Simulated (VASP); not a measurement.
# RPA pressure from two volumes: does this mistake matter? (methfessel-Paxton occupations, which turn negative)

Each of these inputs has this fault, where another one for the same material works. The last column compares the two results.

| Material | What happens |
|---|---|
| Au, Fm-3m (no. 225) | little changes: RPA pressure within 0.5 GPa |
| Al, Fm-3m (no. 225) | little changes: RPA pressure within 0.5 GPa |
| Mg, I4/mmm (no. 139) | little changes: RPA pressure within 0.5 GPa |
| Pd, Im-3m (no. 229) | little changes: RPA pressure within 0.5 GPa |

In all the cases run it changes little. For Au: the run ends normally, and stays near the working input's results: RPA pressure within 0.5 GPa.

The input for Au that works:

INCAR.step1:
```
  ALGO = Normal
  EDIFF = 1E-8
  ENCUT = 250
  GGA = PE
  ISMEAR = 0
  KPAR = 4
  LASPH = True
  LCHARG = False
  LREAL = False
  LWAVE = True
  PREC = Accurate
  SIGMA = 0.1
```

INCAR.step2, as INCAR.step1 but for:
```
- ALGO = Normal
- LWAVE = True
+ AEXX = 1.0
+ AGGAC = 0.0
+ ALDAC = 0.0
+ ALGO = Eigenval
+ LHFCALC = True
+ LWAVE = False
+ NELM = 1
+ PRECFOCK = Fast
```

INCAR.step3:
```
  ALGO = ACFDT
  EDIFF = 1E-8
  ENCUT = 250
  ESF_SPLINES = True
  GGA = PE
  ISMEAR = 0
  LASPH = True
  LCHARG = False
  LREAL = False
  LWAVE = False
  NOMEGA = 16
  PREC = Accurate
  PRECFOCK = Fast
  SIGMA = 0.1
```

KPOINTS:
```
Automatic mesh
0
Gamma
  6 6 6
  0 0 0
```

POSCAR.step1:
```
Au
1.0
    0.0000000000      2.0144430390      2.0144430390
    2.0144430390      0.0000000000      2.0144430390
    2.0144430390      2.0144430390      0.0000000000
Au
1
Direct
    0.0000000000      0.0000000000      0.0000000000
```

POSCAR.step4:
```
Au
1.0
    0.0000000000      2.0551498253      2.0551498253
    2.0551498253      0.0000000000      2.0551498253
    2.0551498253      2.0551498253      0.0000000000
Au
1
Direct
    0.0000000000      0.0000000000      0.0000000000
```

Commands (each step's output is kept before the next begins):
```
cat potpaw_PBE.64/Au_GW/POTCAR > POTCAR
cp INCAR.step1 INCAR
cp POSCAR.step1 POSCAR
mpirun -np 4 vasp_std > vasp.out
cp INCAR.step2 INCAR
mpirun -np 4 vasp_std > vasp.out
rm WAVECAR CHG
cp INCAR.step3 INCAR
mpirun -np 4 vasp_std > vasp.out
rm WAVECAR CHG
cp INCAR.step1 INCAR
cp POSCAR.step4 POSCAR
mpirun -np 4 vasp_std > vasp.out
cp INCAR.step2 INCAR
mpirun -np 4 vasp_std > vasp.out
rm WAVECAR CHG
cp INCAR.step3 INCAR
mpirun -np 4 vasp_std > vasp.out
```

Changes against the working input:
```
(all steps)
- ISMEAR = 0
- SIGMA = 0.1
+ ISMEAR = 1
+ SIGMA = 0.2
```

Timing: 12 timed runs behind this needed 78 s to 2.2 h of wall time each (median 2.5 min), on 4 to 8 MPI ranks of various AMD EPYC and Intel Xeon processors. The hosts were shared with other jobs, which can slow a run.
